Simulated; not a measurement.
Crystal: LuHg.

```xyz
2
Lattice="3.6070 0.0000 0.0000 0.0000 3.6070 0.0000 0.0000 0.0000 3.6070" Properties=species:S:1:pos:R:3 pbc="T T T"
Hg    0.0000    0.0000    0.0000
Lu    1.8035    1.8035    1.8035
```

```yaml
Program: an electronic-structure code
Task: relaxation of cell and atoms
Functional: PBEsol
Dispersion: D3(BJ)-ATM
Potentials_or_basis: built-in PAW
Cutoff: "420 eV (not typed: the program's choice for these potentials)"
k_mesh: 7 × 7 × 7
Occupations: fermi-dirac, width 0.05 eV
Spin: no spin polarisation
```

At the start: volume 23.46 Å³/atom.

Problem. How do energy, volume and symmetry change on relaxing?

Solution. It ends after 5 steps and the volume is 22.31 Å³/atom (-4.9 %); space group Pm-3m (No. 221, to 0.05 Å).

The path:
| step | energy change (eV) | largest force (eV/Å) | volume (Å³) |
| --- | --- | --- | --- |
| 1 | 0.0000 | 0.0000 | 46.93 |
| 2 | -0.0096 | 0.0000 | 42.79 |
| 3 | -0.0311 | 0.0000 | 44.77 |
| 4 | -0.0313 | 0.0000 | 44.62 |
| 5 | -0.0306 | 0.0000 | 44.62 |

Final structure:
```
CELL_PARAMETERS angstrom
3.54674 0.00000 0.00000
0.00000 3.54674 0.00000
0.00000 0.00000 3.54674
ATOMIC_POSITIONS crystal
Hg 0.00000 0.00000 0.00000
Lu 0.50000 0.50000 0.50000
```

Caveat: the plane-wave basis is chosen anew once the cell has moved, so the energies of steps on either side of that aren't comparable; pairwise dispersion overbinds metals, which lowers pressure and volume; the PAW data sets come from PBE, with cores solved anew for the run's functional, which leaves a small shift of forces and pressure.

The run behind this (2 atoms in its input) took 5.3 s of wall time on 2 threads of Arm Neoverse V2, with a peak memory of 0.33 GiB. The command was `dft run input.yaml --threads 2 --pin off --max-ram 5632MiB --backend cpu --events-out ev --progress --plain --runs-dir out`. The host was shared, so the time is rough. The program was a development build.
